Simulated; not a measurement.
## LiH4IO2: ¹²⁷I NMR of the central transition

Cell: a structure deposited in the COD, ions relaxed with PBE at fixed cell.

Space group P-1 (No. 2); a = 5.4540, b = 6.8420, c = 6.9700 Å, α = 61.90°, β = 80.72°, γ = 67.02°.

| site | Wyckoff | site symmetry | x | y | z |
| --- | --- | --- | --- | --- | --- |
| Li | 2i | 1 | 0.2961 | 0.4074 | 0.4840 |
| H3 | 2i | 1 | 0.9426 | 0.7448 | 0.1555 |
| H5 | 2i | 1 | 0.0202 | 0.8497 | 0.2827 |
| H7 | 2i | 1 | 0.5898 | 0.6037 | 0.1579 |
| H9 | 2i | 1 | 0.7728 | 0.3470 | 0.3009 |
| I | 2i | 1 | 0.2486 | 0.1320 | 0.2200 |
| O13 | 2i | 1 | 0.9870 | 0.7091 | 0.3032 |
| O15 | 2i | 1 | 0.6134 | 0.4771 | 0.3088 |

One atom of each set is listed.

Method: Kohn–Sham DFT, PBE, plane waves and PAW, scalar-relativistic, 420 eV cutoff, Γ-centred 5×4×4 k-points, Fermi–Dirac smearing 0.02 eV.

¹²⁷I has I = 5/2 and Q = -688.2 mb (Pyykkö 2018); at 11.7 T its Larmor frequency is ν₀ = 100.4 MHz (from the bare nuclear moment; shielding lowers the observed one by a per cent or two). Only the quadrupole interaction is simulated: positions count from each site's isotropic chemical shift, and shift anisotropy, dipolar and J coupling are left out.

Question: Simulate the second-order pattern (static powder, Gaussian broadening 200 kHz) of site I (4 H at 2.53–2.64 Å; also 2 Li at 3.29–3.37 Å).

Answer: The calculation gives C_Q = 90.3 MHz and η = 0.70, so ν_Q = 13.5 MHz and the centre of gravity lies at -5653 ppm (-567 kHz).

| offset (kHz) | height |
| --- | --- |
| -3021.8 | 0 |
| -2871.2 | 5 |
| -2720.5 | 24 |
| -2569.9 | 35 |
| -2419.2 | 37 |
| -2268.6 | 38 |
| -2117.9 | 40 |
| -1967.3 | 42 |
| -1816.6 | 43 |
| -1666.0 | 46 |
| -1515.3 | 48 |
| -1364.7 | 51 |
| -1214.0 | 54 |
| -1063.3 | 59 |
| -912.7 | 64 |
| -762.0 | 72 |
| -611.4 | 88 |
| -460.7 | 100 |
| -310.1 | 89 |
| -159.4 | 82 |
| -8.8 | 82 |
| 141.9 | 82 |
| 292.5 | 89 |
| 443.2 | 94 |
| 593.8 | 59 |
| 744.5 | 42 |
| 895.1 | 37 |
| 1045.8 | 34 |
| 1196.4 | 32 |
| 1347.1 | 21 |
| 1497.7 | 4 |
| 1648.4 | 0 |

Without spin–orbit coupling the gradients at and beside I can be off by some per cent, at some sites by more. The entry's hydrogen positions were far off; the other atoms hardly move on relaxation.

The relaxation (6 steps) took 3.3 min of wall time (3.3 min of CPU time) and 0.7 GiB at its peak, on 1 thread of Arm Neoverse V1 (aarch64; 8 cores open to the job, memory cap 3.0 GiB, no GPU), a shared host with a load of 0.7 a core.
